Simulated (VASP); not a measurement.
# CsI: self-consistent run

CsI, P4mm (no. 99), 2 atoms in the cell. PBE; PAW potentials Cs_sv, I (PBE set).

The cell is changed on purpose: last atom moved by 0.05 Å along z, cell strained by +1.0% along z.

What the run is for: all.

## Input

INCAR:
```
GGA      = PE             # functional
ISMEAR   = 0              # smearing method
SIGMA    = 0.03           # smearing width, eV
LWAVE    = F              # write WAVECAR
LCHARG   = F              # write CHGCAR
ISIF     = 2              # what is computed and relaxed
PREC     = Accurate       # precision mode
LASPH    = T              # aspherical terms in the spheres
LREAL    = F              # projectors in reciprocal space
ALGO     = Normal         # electronic algorithm
EDIFF    = 1E-8           # SCF threshold, eV
NELM     = 120            # most SCF steps
GGA_COMPAT= F            
ENCUT    = 580            # plane-wave cutoff, eV
EFERMI   = MIDGAP       
NBANDS   = 28             # bands
```

KPOINTS:
```
Automatic mesh
0
Gamma
  10 10 10
  0 0 0
```

POSCAR:
```
CsI
1.0
    4.5667000000      0.0000000000      0.0000000000
    0.0000000000      4.5667000000      0.0000000000
    0.0000000000      0.0000000000      4.6123670000
Cs I
1 1
Direct
    0.0000000000      0.0000000000      0.0000000000
    0.5000000000      0.5000000000      0.5109488300
```

Commands:
```
cat potpaw_PBE.64/Cs_sv/POTCAR potpaw_PBE.64/I/POTCAR > POTCAR
mpirun -np 1 vasp_std > vasp.out
```

## Result

- Pressure (GPa): 0.67
- Gap on the mesh (eV): 3.829
- Fermi level (eV): 2.681

Levels at the zone centre (eV from the valence top there):

| 1 | 2 | 3 |
|---|---|---|
| 0.000 | 0.000 | 3.917 |

The largest force is 0.038 eV/A.

VASP 6.6.1 took 172 s on 1 core (AMD EPYC 9R45 (Zen 5)), a shared host.
